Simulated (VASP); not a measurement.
NiO2:

```
Ni O
1.0
     2.79878    0.00000    0.00000
    -1.39939    2.42382    0.00000
     0.00000    0.00000    4.61827
Ni O
1 2
Cartesian
  0.0000 0.0000 2.3091
  0.0000 1.6159 1.3576
  1.3994 0.8079 3.2607
```

The cell comes from a database or a generator and needn't be the stable form of this composition.

| Property | Result |
| --- | --- |
| Program | VASP 6.6.1 |
| Task | single point |
| Functional | PBE |
| Potentials or basis | VASP PAW PBE potentials, release 64 (Ni, O) |
| Cutoff | 520 eV |
| k mesh | 11 × 11 × 6 |
| Occupations | fermi-dirac, width 0.05 eV |
| Spin | collinear spin, ferromagnetic start |
| Starting moments | [1.0, 0.0, 0.0] μB |

On this cell: pressure 3.6 GPa; largest force 0.031 eV/Å; net moment 0.00 μB per cell; band gap on the k mesh 0.93 eV, indirect (least direct gap 1.19 eV).

The same run follows on a disturbed copy (atoms moved at random, drawn with an rms of 0.05 Å):

```
CELL_PARAMETERS angstrom
2.79878 0.00000 0.00000
-1.39939 2.42382 0.00000
0.00000 0.00000 4.61827
ATOMIC_POSITIONS crystal
Ni 0.02051 0.02533 0.49286
O 0.32709 0.67812 0.29194
O 0.68161 0.33238 0.71194
```

What does the disturbed cell give?

The energy moves by +27.6 meV/atom; pressure 2.0 GPa; largest force 1.695 eV/Å; net moment 0.00 μB per cell; band gap on the k mesh 0.83 eV, indirect (least direct gap 1.09 eV).

Forces in eV/Å, atoms in the order of the input:
```
Ni  -0.434 -1.038  1.268
O    0.729  0.392 -0.427
O   -0.295  0.646 -0.840
```

Stress tensor (GPa, compression positive):
```
 3.67 -1.92 -4.93
-1.92  3.22  1.46
-4.93  1.46 -0.78
```

Caveats: an odd mesh through Γ misses points on the zone boundary, where band edges often lie.

Run times: of two timed runs behind this (PBE single point; inputs of 3 atoms), the shorter needed 75 s of wall time and the longer 5.7 min, on one MPI rank of Intel Xeon Platinum 8488C (Sapphire Rapids). Launch command: `mpirun -np 1 vasp_std > vasp.out`. The hosts were shared with other jobs, which can slow a run.
